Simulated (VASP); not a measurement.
# BeH2O2 (Behoite (deuterated)) (P2_12_12_1) in VASP: single point with PBE

Aim: the single point of BeH2O2 (Behoite (deuterated)) with PBE.

Everything below comes from runs of VASP 6.6.1. Logs are shortened: lines on timing, memory, paths and dates and some standing lists are left out, and cuts for length are marked.

### Step 1. The undisturbed crystal

It takes space group P2_12_12_1 (No. 19, orthorhombic). The conventional cell has a = 4.526 Å, b = 4.632 Å, c = 7.019 Å, α = 90.00°, β = 90.00°, γ = 90.00°. Be (site symmetry 1) is surrounded by 4 O at 1.62 to 1.64 Å. H (site symmetry 1) is surrounded by 1 O at 0.96 Å. H (site symmetry 1) has 1 O at 0.98 Å as nearest neighbours. O (site symmetry 1) is surrounded by 1 H at 0.96 Å. O (site symmetry 1) is surrounded by 1 H at 0.98 Å.

### Step 2. Single point, PBE (ions relaxed at fixed cell)

Contents of INCAR:

```
PREC     = Accurate       # precision mode
ENCUT    = 520            # plane-wave cutoff, eV
EDIFF    = 1E-6           # SCF threshold, eV
ISMEAR   = -1             # smearing method
SIGMA    = 0.02           # smearing width, eV
LREAL    = Auto         
LASPH    = T              # aspherical terms in the spheres
NELM     = 100            # most SCF steps
ALGO     = Fast           # electronic algorithm
ISIF     = 2              # what is computed and relaxed
LWAVE    = F              # write WAVECAR
LCHARG   = F              # write CHGCAR
GGA      = PE             # functional
NBANDS   = 48             # bands
```

Contents of KPOINTS:

```
regular mesh
0
Gamma
  5 5 3
```

Contents of POSCAR:

```
BeH2O2
1.0
    4.5260000000      0.0000000000      0.0000000000
    0.0000000000      4.6318000000      0.0000000000
    0.0000000000      0.0000000000      7.0192000000
Be H O
4 8 8
Direct
    0.0424141371      0.6924637487      0.6261447380
    0.4575858629      0.3075362513      0.1261447380
    0.5424141371      0.8075362513      0.3738552620
    0.9575858629      0.1924637487      0.8738552620
    0.2754960309      0.0899804557      0.5792949016
    0.2245039691      0.9100195443      0.0792949016
    0.7754960309      0.4100195443      0.4207050984
    0.7245039691      0.5899804557      0.9207050984
    0.3536545287      0.4105925013      0.7848558145
    0.1463454713      0.5894074987      0.2848558145
    0.8536545287      0.0894074987      0.2151441855
    0.6463454713      0.9105925013      0.7151441855
    0.1717324829      0.1139445799      0.0566350419
    0.3282675171      0.8860554201      0.5566350419
    0.6717324829      0.3860554201      0.9433649581
    0.8282675171      0.6139445799      0.4433649581
    0.1564662470      0.3938752640      0.7252923558
    0.3435337530      0.6061247360      0.2252923558
    0.6564662470      0.1061247360      0.2747076442
    0.8435337530      0.8938752640      0.7747076442
```

Potentials or basis: VASP PAW PBE potentials, release 64 (Be, H, O).

Run with:

```sh
$ cat potpaw_PBE.64/Be/POTCAR potpaw_PBE.64/H/POTCAR potpaw_PBE.64/O/POTCAR > POTCAR
$ mpirun -np 1 vasp_std > vasp.out
```

OUTCAR:

```text
PREC = Accurate
   ENCUT = 520
   EDIFF = 1E-6
   ISMEAR = -1
   LREAL = Auto
   LASPH = T
   NELM = 100
   ISIF = 2
   GGA = PE

 ion  position               nearest neighbor table
   1  0.042  0.692  0.626-  17 1.63  14 1.65  16 1.65  20 1.66
   2  0.458  0.308  0.126-  18 1.63  13 1.65  15 1.65  19 1.66
   3  0.542  0.808  0.374-  19 1.63  16 1.65  14 1.65  18 1.66
   4  0.958  0.192  0.874-  20 1.63  15 1.65  13 1.65  17 1.66
   5  0.275  0.090  0.579-  14 0.99
   6  0.225  0.910  0.079-  13 0.99
   7  0.775  0.410  0.421-  16 0.99
   8  0.725  0.590  0.921-  15 0.99
   9  0.354  0.411  0.785-  17 0.99
  10  0.146  0.589  0.285-  18 0.99
  11  0.854  0.089  0.215-  19 0.99
  12  0.646  0.911  0.715-  20 0.99
  13  0.172  0.114  0.057-   6 0.99   2 1.65   4 1.65
  14  0.328  0.886  0.557-   5 0.99   1 1.65   3 1.65
  15  0.672  0.386  0.943-   8 0.99   4 1.65   2 1.65
  16  0.828  0.614  0.443-   7 0.99   3 1.65   1 1.65
  17  0.156  0.394  0.725-   9 0.99   1 1.63   4 1.66
  18  0.344  0.606  0.225-  10 0.99   2 1.63   3 1.66
  19  0.656  0.106  0.275-  11 0.99   3 1.63   2 1.66
  20  0.844  0.894  0.775-  12 0.99   4 1.63   1 1.66

  LATTYP: Found a simple orthorhombic cell.
 ALAT       =     4.5260000000
 B/A-ratio  =     1.0233760495
 C/A-ratio  =     1.5508616880

  Lattice vectors:

 A1 = (   4.5260000000,   0.0000000000,   0.0000000000)
 A2 = (   0.0000000000,   4.6318000000,   0.0000000000)
 A3 = (   0.0000000000,   0.0000000000,   7.0192000000)

Analysis of symmetry for initial positions (statically):
=====================================================================
 Subroutine PRICEL returns:
 Original cell was already a primitive cell.

 Routine SETGRP: Setting up the symmetry group for a
 simple orthorhombic supercell.

 Subroutine GETGRP returns: Found  4 space group operations
 (whereof  1 operations were pure point group operations)
 out of a pool of  8 trial point group operations.

The static configuration has the point symmetry C_1 .
 The point group associated with its full space group is D_2 .

Analysis of symmetry for dynamics (positions and initial velocities):
=====================================================================
 Subroutine PRICEL returns:
 Original cell was already a primitive cell.

 Routine SETGRP: Setting up the symmetry group for a
 simple orthorhombic supercell.

 Subroutine GETGRP returns: Found  4 space group operations
 (whereof  1 operations were pure point group operations)
 out of a pool of  8 trial point group operations.

The dynamic configuration has the point symmetry C_1 .
 The point group associated with its full space group is D_2 .

 Subroutine INISYM returns: Found  4 space group operations
 (whereof  1 operations are pure point group operations),
 and found     1 'primitive' translations

----------------------------------------------------------------------------------------

                                     Primitive cell

  volume of cell :     147.1472

  direct lattice vectors                    reciprocal lattice vectors
     4.526000000  0.000000000  0.000000000     0.220945647  0.000000000  0.000000000
     0.000000000  4.631800000  0.000000000     0.000000000  0.215898787  0.000000000
     0.000000000  0.000000000  7.019200000     0.000000000  0.000000000  0.142466378

  length of vectors
     4.526000000  4.631800000  7.019200000     0.220945647  0.215898787  0.142466378

  position of ions in fractional coordinates (direct lattice)
     0.042414137  0.692463749  0.626144738
     0.457585863  0.307536251  0.126144738
     0.542414137  0.807536251  0.373855262
     0.957585863  0.192463749  0.873855262
     0.275496031  0.089980456  0.579294902
     0.224503969  0.910019544  0.079294902
[... 12 lines left out ...]
     0.656466247  0.106124736  0.274707644
     0.843533753  0.893875264  0.774707644

  ion indices of the primitive-cell ions
   primitive index   ion index
                 1           1
                 2           2
                 3           3
                 4           4
                 5           5
                 6           6
[... 12 lines left out ...]
                19          19
                20          20

----------------------------------------------------------------------------------------

 KPOINTS: regular mesh

Automatic generation of k-mesh.
 Grid dimensions read from file:
 generate k-points for:    5    5    3

 Generating k-lattice:

  Cartesian coordinates                     Fractional coordinates (reciprocal lattice)
     0.044189129  0.000000000  0.000000000     0.200000000  0.000000000  0.000000000
     0.000000000  0.043179757  0.000000000     0.000000000  0.200000000  0.000000000
     0.000000000  0.000000000  0.047488793     0.000000000  0.000000000  0.333333333

  Length of vectors
     0.044189129  0.043179757  0.047488793

  Shift w.r.t. Gamma in fractional coordinates (k-lattice)
     0.000000000  0.000000000  0.000000000

 Subroutine IBZKPT returns following result:
 ===========================================

 Found     18 irreducible k-points:

 Following reciprocal coordinates:
            Coordinates               Weight
  0.000000  0.000000  0.000000      1.000000
  0.200000  0.000000  0.000000      2.000000
  0.400000  0.000000  0.000000      2.000000
  0.000000  0.200000  0.000000      2.000000
  0.200000  0.200000  0.000000      4.000000
  0.400000  0.200000  0.000000      4.000000
[... 10 lines left out ...]
  0.200000  0.400000  0.333333      8.000000
  0.400000  0.400000  0.333333      8.000000
   k-points           NKPTS =     18   k-points in BZ     NKDIM =     18   number of bands    NBANDS=     48
   number of dos      NEDOS =    301   number of ions     NIONS =     20
   total plane-waves  NPLWV =  69984
   dimension x,y,z NGX =    36 NGY =   36 NGZ =   54
   dimension x,y,z NGXF=    72 NGYF=   72 NGZF=  108
   ions per type =               4   8   8
   NGX,Y,Z   is equivalent  to a cutoff of  13.22, 12.92, 12.79 a.u.
   NGXF,Y,Z  is equivalent  to a cutoff of  26.45, 25.84, 25.58 a.u.
 SYSTEM =  unknown system
   PREC   = accura    normal or accurate (medium, high low for compatibility)
   ISTART =      0    job   : 0-new  1-cont  2-samecut
   ICHARG =      2    charge: 1-file 2-atom 10-const
   ISPIN  =      1    spin polarized calculation?
   LNONCOLLINEAR =      F non collinear calculations
   LSORBIT =      F    spin-orbit coupling
   LASPH  =      T    aspherical Exc in radial PAW
   ENCUT  =  520.0 eV  38.22 Ry    6.18 a.u.   8.42  8.61 13.05*2*pi/ulx,y,z
   NELM   =    100;   NELMIN=  2; NELMDL= -5     # of ELM steps
   EDIFF  = 0.1E-05   stopping-criterion for ELM
   LREAL  =      T    real-space projection
   EDIFFG = 0.1E-04   stopping-criterion for IOM
   NSW    =      0    number of steps for IOM
   IBRION =     -1    ionic relax: 0-MD 1-quasi-New 2-CG
   NFREE  =      0    steps in history (QN), initial steepest desc. (CG)
   ISIF   =      2    stress and relaxation
   ISYM   =      2    0-nonsym 1-usesym 2-fastsym
   POTIM  = 0.5000    time-step for ionic-motion
   TEBEG  =    0.0;   TEEND  =   0.0 temperature during run
   PSTRESS=    0.0 pullay stress
   NELECT =      64.0000    total number of electrons
   NUPDOWN=      -1.0000    fix difference up-down
   EMIN   =  10.00;   EMAX   =-10.00  energy-range for DOS
   EFERMI =   0.00;   METHOD = LEGACY
   ISMEAR =    -1;   SIGMA  =   0.02  broadening in eV -4-tet -1-fermi 0-gaus
   EFERMI_NEDOS =   21; number of points for ismear=-14 and -15
   IALGO  =     68    algorithm
   IMIX   =      4    mixing-type and parameters
     AMIX     =   0.40;   BMIX     =  1.00
     AMIX_MAG =   1.60;   BMIX_MAG =  1.00
  volume/ion in A,a.u.               =       7.36        49.65
  Fermi-wavevector in a.u.,A,eV,Ry     =   1.240369  2.343957 20.932764  1.538515
  Thomas-Fermi vector in A             =   2.374812
   LORBIT       =      0    0 simple, 1 ext, 2 COOP (PROOUT), +10 PAW based schemes
   GGA     = PE    functional components
   LHFCALC =     F    Hartree Fock is set to
   AEXX    =    0.0000 exact exchange contribution
   IVDW    =     0    specifies the selected vdW correction
   LEPSILON=     F    determine dielectric tensor
   LRPA    =     F    only Hartree local field effects (RPA)
 non-spin polarized calculation
 RMM-DIIS sequential band-by-band and
  energy-cutoff  :      520.00
  volume of cell :      147.15
 maximum number of plane-waves:      3983
 NGX is ok and might be reduce to    36
   NGX = 17   NGY = 17   NGZ = 27

 number of electron      63.9999993 magnetization

 Free energy of the ion-electron system (eV)
  ---------------------------------------------------
  ext. energy  EPLUGINS =         0.00000000
  ---------------------------------------------------
  free energy    TOTEN  =      -116.32788509 eV

  energy without entropy =     -116.32788509  energy(sigma->0) =     -116.32788509

 E-fermi :   0.0513     XC(G=0):  -9.2469

 val. band max:       -0.3607194640   @ k =   0.0000   0.0000   0.0000
 cond. band min:       5.3794410618   @ k =   0.0000   0.0000   0.0000
 fundamental gap:      5.7401605258
 Fermi energy:         0.0513459783

 k-point     1 :       0.0000    0.0000    0.0000
  band No.  band energies     occupation
      1     -19.0007      2.00000
      2     -18.3064      2.00000
      3     -18.0631      2.00000
      4     -17.6751      2.00000
      5     -17.6393      2.00000
      6     -17.6161      2.00000
[... 36 lines left out ...]
     43      12.8723      0.00000
     44      13.0600      0.00000

 k-point     2 :       0.2000    0.0000    0.0000
  band No.  band energies     occupation
      1     -18.8996      2.00000
      2     -18.2500      2.00000
      3     -18.0151      2.00000
      4     -17.8531      2.00000
      5     -17.6636      2.00000
      6     -17.6135      2.00000
[... 744 lines left out ...]
 k-point    18 :       0.4000    0.4000    0.3333
  band No.  band energies     occupation
      1     -18.2877      2.00000
      2     -18.1625      2.00000
      3     -18.0372      2.00000
      4     -18.0003      2.00000
      5     -17.7071      2.00000
      6     -17.6238      2.00000
[... 36 lines left out ...]
     43      11.9491      0.00000
     44      12.1616      0.00000
 [bands above 44 left out]

------------------------ aborting loop because EDIFF is reached ----------------------------------------

  FORCE on cell =-STRESS in cart. coord.  units (eV):
  Direction    XX          YY          ZZ          XY          YZ          ZX
  --------------------------------------------------------------------------------------
  -------------------------------------------------------------------------------------
  Total        0.6769625      1.5415594      0.5698250      0.0000000      0.0000000      0.0000000
  in kB        7.3709462     16.7849052      6.2044048      0.0000000      0.0000000      0.0000000
  external PRESSURE =      10.1200854 kB  Pullay stress =       0.0000000 kB

 VOLUME and BASIS-vectors are now :
 -----------------------------------------------------------------------------
  energy-cutoff  :      520.00
  volume of cell :      147.15
      direct lattice vectors                 reciprocal lattice vectors
     4.526000000  0.000000000  0.000000000     0.220945647  0.000000000  0.000000000
     0.000000000  4.631800000  0.000000000     0.000000000  0.215898787  0.000000000
     0.000000000  0.000000000  7.019200000     0.000000000  0.000000000  0.142466378

 POSITION                                       TOTAL-FORCE (eV/Angst)
 -----------------------------------------------------------------------------------
      0.19197      3.20735      4.39504         0.009499     -0.022171     -0.001811
      2.07103      1.42445      0.88544        -0.009499      0.022171     -0.001811
      2.45497      3.74035      2.62416         0.009499      0.022171      0.001811
      4.33403      0.89145      6.13376        -0.009499     -0.022171      0.001811
      1.24690      0.41677      4.06619        -0.014323      0.099201      0.015800
      1.01610      4.21503      0.55659         0.014323     -0.099201      0.015800
[... 12 lines left out ...]
      2.97117      0.49155      1.92823        -0.064468      0.014317      0.018811
      3.81783      4.14025      5.43783         0.064468     -0.014317      0.018811
 -----------------------------------------------------------------------------------
    total drift:                               -0.000000      0.000000      0.000000

  FREE ENERGIE OF THE ION-ELECTRON SYSTEM (eV)
  ---------------------------------------------------
  free  energy   TOTEN  =      -116.3278850876 eV

  energy  without entropy=     -116.3278850876  energy(sigma->0) =     -116.32788509
```

Wall time 2.8 min (1 thread of Intel Xeon Platinum 8259CL at 2.50GHz (Skylake/Cascade Lake), shared host); peak memory 0.29 GiB.

Results:

```yaml
Free_energy: -116.3279 eV
Pressure: 1.0 GPa
Largest_force: 0.102 eV/Å
Band_gap_on_the_k_mesh: 5.74 eV, direct
```

Forces in eV/Å, atoms in the order of the input:
```
Be   0.009 -0.022 -0.002
Be  -0.009  0.022 -0.002
Be   0.009  0.022  0.002
Be  -0.009 -0.022  0.002
H   -0.014  0.099  0.016
H    0.014 -0.099  0.016
H   -0.014 -0.099 -0.016
H    0.014  0.099 -0.016
H    0.095  0.004  0.036
H   -0.095 -0.004  0.036
H    0.095 -0.004 -0.036
H   -0.095  0.004 -0.036
O   -0.016  0.066 -0.006
O    0.016 -0.066 -0.006
O   -0.016 -0.066  0.006
O    0.016  0.066  0.006
O   -0.064 -0.014 -0.019
O    0.064  0.014 -0.019
O   -0.064  0.014  0.019
O    0.064 -0.014  0.019
```

Levels at points of the mesh, in eV from the valence-band top:
```csv
k point,band 30,band 31,band 32,band 33,band 34,band 35
"(0.00, 0.00, 0.00)",-0.21,-0.01,0.00,5.74,8.81,8.99
```

Caveat: an odd mesh through Γ misses points on the zone boundary, where band edges often lie.
